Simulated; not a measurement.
Point defect: Cl on a S site in WS₂

Level of theory: DFT PBE+D3(BJ), scalar-relativistic, plane waves, PAW. Settings: 420 eV cutoff, 2×2×2 k-mesh, Gaussian smearing of 0.01 eV, collinear spin in charge 0 alone.

Host crystal, relaxed:

```xyz
3
Lattice="3.1597 0.0000 0.0000 -1.5799 2.7364 0.0000 0.0000 0.0000 16.9395" Properties=species:S:1:pos:R:3 pbc="T T T"
W     0.0000    1.8243    0.0000
S     1.5799    0.9121   15.3635
S     1.5799    0.9121    1.5760
```

Supercell of 36 atoms, rows in host cell vectors: -2 -4 0; 4 2 0; 0 0 1. Atoms relax at the host's cell from a start displaced at random by 0.05 Å near the defect, so other minima may exist. The cell is small, so energies carry finite-size errors of tenths of an eV. The host's Kohn–Sham gap is 1.92 eV.

Spin-orbit coupling is left out, which matters for the bands and energies of heavy elements. Starting moments were lost in some runs.

Defect: Cl on a S site at (0.667, 0.333, 0.907) of the host cell, charge 0.

Give the relaxed supercell.

```
W Cl S
1.0
     0.00000  -10.94558    0.00000
     9.47915    5.47279    0.00000
     0.00000    0.00000   16.93947
W Cl S
12 1 23
Direct
  0.66256 0.16280 0.00045
  0.33394 0.00060 0.00031
  0.50277 0.33354 0.00035
  0.16634 0.16713 0.00031
  0.83336 0.00301 0.00036
  0.66686 0.66646 0.00030
  0.33277 0.49998 0.00030
  0.00411 0.33355 0.00045
  0.50036 0.83407 0.00030
  0.16388 0.66414 0.00037
  0.83337 0.50429 0.00046
  0.99971 0.83293 0.00030
  0.83335 0.33348 0.90078
  0.49880 0.16575 0.90654
  0.66663 0.50130 0.90654
  0.33490 0.33354 0.90780
  0.00114 0.16682 0.90655
  0.83328 0.83507 0.90781
  0.50001 0.66685 0.90733
  0.16787 0.50031 0.90655
  0.66553 0.99903 0.90658
  0.33180 0.83200 0.90781
  0.00004 0.66806 0.90656
  0.16665 0.00021 0.90734
  0.83337 0.33353 0.09049
  0.50003 0.16576 0.09403
  0.66784 0.50131 0.09404
  0.33454 0.33355 0.09310
  0.00114 0.16805 0.09404
  0.83328 0.83470 0.09309
  0.50000 0.66685 0.09343
  0.16668 0.49908 0.09404
  0.66554 0.00024 0.09401
  0.33219 0.83239 0.09309
  0.99882 0.66685 0.09404
  0.16665 0.00020 0.09343
```
Around the defect: 3 W at 2.52 Å. The run ended with a moment of 0.00 μB, which may not be the ground spin state.

This form isn't the usual stable structure of the compound.

Wall times with 36 atoms in the input, where recorded: PBE+D3(BJ) single point, 15 s on 4 threads of AMD EPYC 9R45 (Zen 5); PBE+D3(BJ) relaxation (3 runs), 5 to 19 min each on 4 threads of Intel Xeon Platinum 8259CL (Skylake/Cascade Lake). Launch command: `dft run input.yaml --threads 4 --pin off --max-ram 10240MiB --backend cpu --events-out ev --progress --plain --runs-dir out`. Each time covers all that its run computed. The machines were shared, so the times are rough. The program was a development build.
